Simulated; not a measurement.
A run of the program is set up as follows.

The input input.yaml:

```yaml
crystal:
  lattice:
    - [0.0, 2.861, 2.861]
    - [2.861, 0.0, 2.861]
    - [2.861, 2.861, 0.0]
  atoms:
    - { symbol: Mn, position: [0.75, 0.75, 0.75] }
    - { symbol: Mn, position: [0.25, 0.25, 0.25] }
    - { symbol: Mn, position: [0.5, 0.5, 0.5] }
    - { symbol: Si, position: [0.0, 0.0, 0.0] }
hamiltonian:
  xc: pbe
  pseudopotentials: { kind: paw }
kpoints:
  mp_grid: { grid: [8, 8, 8] }
scf:
  occupations: { method: fermi_dirac, width: 0.05 }
output:
  forces: true
  stress: true
  eigenvalues: true
```

Potentials or basis: built-in PAW.

The run is started by

```console
$ dft run input.yaml --threads 2 --pin off --max-ram 5632MiB --backend cpu --events-out ev --progress --plain --runs-dir out
```

Question: What does it give for the band gap on the k mesh?

Answer: None (metal or under the smearing width).

Question: What does it give for the pressure?

Answer: -17.5 GPa.

Spin polarisation is off, so any magnetic state and its effect on volume and gap are missing.

Cost: a run of the PBE single point behind this (4 atoms in its input) took 2.2 s of wall time on 2 threads of Arm Neoverse N1, with a peak memory of 0.34 GiB. The host was shared, so the time is rough. The program was a development build.
